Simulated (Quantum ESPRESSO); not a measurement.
# AlAs (F-43m) in Quantum ESPRESSO: a series of runs, part 2 of 2

Quantum ESPRESSO 7.5. The steps go on from the part before.

### Step 3. Dielectric tensor, PBE, spin-orbit coupling, no magnetisation

pw.in

```
&CONTROL
  calculation = 'scf'
  prefix = 'pwscf'
  outdir = './tmp'
  pseudo_dir = './pseudo'
  tprnfor = .true.
  tstress = .true.
  disk_io = 'low'
/
&SYSTEM
  ibrav = 0
  nat = 2
  ntyp = 2
  ecutwfc = 84
  nbnd = 30
  occupations = 'smearing'
  smearing = 'fd'
  degauss = 0.00367493
  noncolin = .true.
  lspinorb = .true.
/
&ELECTRONS
  conv_thr = 4d-10
  electron_maxstep = 120
  mixing_beta = 0.5
/
ATOMIC_SPECIES
As    74.9216 As.upf
Al    26.9815 Al.upf
CELL_PARAMETERS angstrom
   0.0000000000    2.8304000000    2.8304000000
   2.8304000000    0.0000000000    2.8304000000
   2.8304000000    2.8304000000    0.0000000000
ATOMIC_POSITIONS crystal
As     0.7500000000    0.7500000000    0.7500000000
Al     0.0000000000    0.0000000000    0.0000000000
K_POINTS automatic
6 6 6 1 1 1
```

scf2.in

```
&CONTROL
  calculation = 'scf'
  prefix = 'pwscf'
  outdir = './tmp'
  pseudo_dir = './pseudo'
  tprnfor = .true.
  tstress = .true.
  disk_io = 'low'
/
&SYSTEM
  ibrav = 0
  nat = 2
  ntyp = 2
  ecutwfc = 84
  nbnd = 30
  occupations = 'fixed'
  noncolin = .true.
  lspinorb = .true.
/
&ELECTRONS
  conv_thr = 1d-13
  electron_maxstep = 120
  mixing_beta = 0.5
  startingpot = 'file'
  startingwfc = 'file'
/
ATOMIC_SPECIES
As    74.9216 As.upf
Al    26.9815 Al.upf
CELL_PARAMETERS angstrom
   0.0000000000    2.8304000000    2.8304000000
   2.8304000000    0.0000000000    2.8304000000
   2.8304000000    2.8304000000    0.0000000000
ATOMIC_POSITIONS crystal
As     0.7500000000    0.7500000000    0.7500000000
Al     0.0000000000    0.0000000000    0.0000000000
K_POINTS automatic
6 6 6 1 1 1
```

ph.in

```
dielectric of AlAs
&INPUTPH
  prefix = 'pwscf'
  outdir = './tmp'
  tr2_ph = 1d-16
  fildyn = 'dyn'
  niter_ph = 60
  alpha_mix(1) = 0.7
  epsil = .true.
  trans = .false.
  zeu = .true.
/
0.0000000000 0.0000000000 0.0000000000
```

Potentials or basis: PseudoDojo 0.4 FR PBE standard.

The run is started by

```console
OMP_NUM_THREADS=1 pw.x -in pw.in > pw.out
OMP_NUM_THREADS=1 pw.x -in scf2.in > scf2.out
OMP_NUM_THREADS=1 ph.x -in ph.in > ph.out
```

pw.out:

```text
This program is part of the open-source Quantum ESPRESSO suite
     for quantum simulation of materials; please cite
[... 9 lines left out ...]
     --------------------
     sticks:   dense  smooth     PW     G-vecs:    dense   smooth      PW
     Sum        1333    1333    385                31879    31879    5065

     Using Slab Decomposition

     bravais-lattice index     =            0
     lattice parameter (alat)  =       7.5642  a.u.
     unit-cell volume          =     306.0343 (a.u.)^3
     number of atoms/cell      =            2
     number of atomic types    =            2
     number of electrons       =        18.00
     number of Kohn-Sham states=           30
     kinetic-energy cutoff     =      84.0000  Ry
     charge density cutoff     =     336.0000  Ry
     scf convergence threshold =      4.0E-10
     mixing beta               =       0.5000
[... 285 lines left out ...]
   -27.6380 -27.6380  -3.7478  -3.7472   1.6382   1.6768   3.8475   3.9278
     4.5407   4.5930   9.1701   9.1925  10.4641  10.5155  12.9885  13.0200
    14.8383  14.8967  16.7944  16.8503  17.8840  17.8962
[... 73 lines left out ...]
   -28.3679 -28.3679 -28.3675 -28.3673 -27.6449 -27.6447 -27.6387 -27.6386
   -27.6378 -27.6378  -3.8041  -3.8034   1.1545   1.1795   4.1799   4.2344
     5.3880   5.3917   9.5723   9.5797  11.2698  11.2785  12.0865  12.0870
    14.6257  14.7090  15.8957  15.9167  16.3324  16.3361

     the Fermi energy is     7.3292 ev

!    total energy              =    -216.78910432 Ry
     estimated scf accuracy    <          1.6E-10 Ry
     smearing contrib. (-TS)   =      -0.00000000 Ry
     internal energy E=F+TS    =    -216.78910432 Ry

     The total energy is F=E-TS. E is the sum of the following terms:
     one-electron contribution =    -134.95259543 Ry
     hartree contribution      =      74.89222334 Ry
     xc contribution           =     -49.69000619 Ry
     ewald contribution        =    -107.03872604 Ry

     convergence has been achieved in   9 iterations

     Forces acting on atoms (cartesian axes, Ry/au):

     atom    1 type  1   force =     0.00000000   -0.00000000   -0.00000000
     atom    2 type  2   force =     0.00000000    0.00000000    0.00000000

     Total force =     0.000000     Total SCF correction =     0.000000

     Computing stress (Cartesian axis) and pressure

          total   stress  (Ry/bohr**3)                   (kbar)     P=       25.99
   0.00017666  -0.00000000  -0.00000000           25.99       -0.00       -0.00
  -0.00000000   0.00017666  -0.00000000           -0.00       25.99       -0.00
  -0.00000000  -0.00000000   0.00017666           -0.00       -0.00       25.99

=------------------------------------------------------------------------------=
   JOB DONE.
=------------------------------------------------------------------------------=
```

scf2.out:

```text
This program is part of the open-source Quantum ESPRESSO suite
     for quantum simulation of materials; please cite
[... 9 lines left out ...]
     --------------------
     sticks:   dense  smooth     PW     G-vecs:    dense   smooth      PW
     Sum        1333    1333    385                31879    31879    5065
[... 360 lines left out ...]
   0.00017679  -0.00000000  -0.00000000           26.01       -0.00       -0.00
  -0.00000000   0.00017679  -0.00000000           -0.00       26.01       -0.00
  -0.00000000  -0.00000000   0.00017679           -0.00       -0.00       26.01

=------------------------------------------------------------------------------=
   JOB DONE.
=------------------------------------------------------------------------------=
```

ph.out:

```text
This program is part of the open-source Quantum ESPRESSO suite
     for quantum simulation of materials; please cite
         "P. Giannozzi et al., J. Phys.:Condens. Matter 21 395502 (2009);
         "P. Giannozzi et al., J. Phys.:Condens. Matter 29 465901 (2017);
         "P. Giannozzi et al., J. Chem. Phys. 152 154105 (2020);
     in publications or presentations arising from this work. More details at

     IMPORTANT: XC functional enforced from input :
[... 193 lines left out ...]
      E*z (       -0.00000       -0.00000        2.11425 )

     INITIALIZATION:

     DIELECTRIC CONSTANT AND EFFECTIVE CHARGES:

      Additional routines

=------------------------------------------------------------------------------=
   JOB DONE.
=------------------------------------------------------------------------------=
```

It took 13 min on 1 thread of Intel Xeon Platinum 8488C (Sapphire Rapids), shared host; peak memory 0.22 GiB.

Results:

- Free energy: -2949.5660 eV
- Pressure: 2.6 GPa
- Electronic dielectric tensor (diagonal): 9.29
- Born charges (mean of the diagonal): As -2.12; Al +2.11 e

Electronic dielectric tensor:
```
9.29 0.00 0.00
0.00 9.29 0.00
0.00 0.00 9.29
```

Born effective charge tensors (e):
atom 1, As
```
-2.12  0.00  0.00
 0.00 -2.12  0.00
 0.00  0.00 -2.12
```
atom 2, Al
```
2.11 0.00 0.00
0.00 2.11 0.00
0.00 0.00 2.11
```

### Step 4. How close it comes

Step 2. Against the measured high-frequency dielectric constant of AlAs, 8.16 (a printed reference work, textbook), the calculated 9.24 is off by +13.2 %.

Step 3. A measured high-frequency dielectric constant of AlAs is 8.16 (a printed reference work, textbook); the calculated 9.29 misses it by +13.8 %.
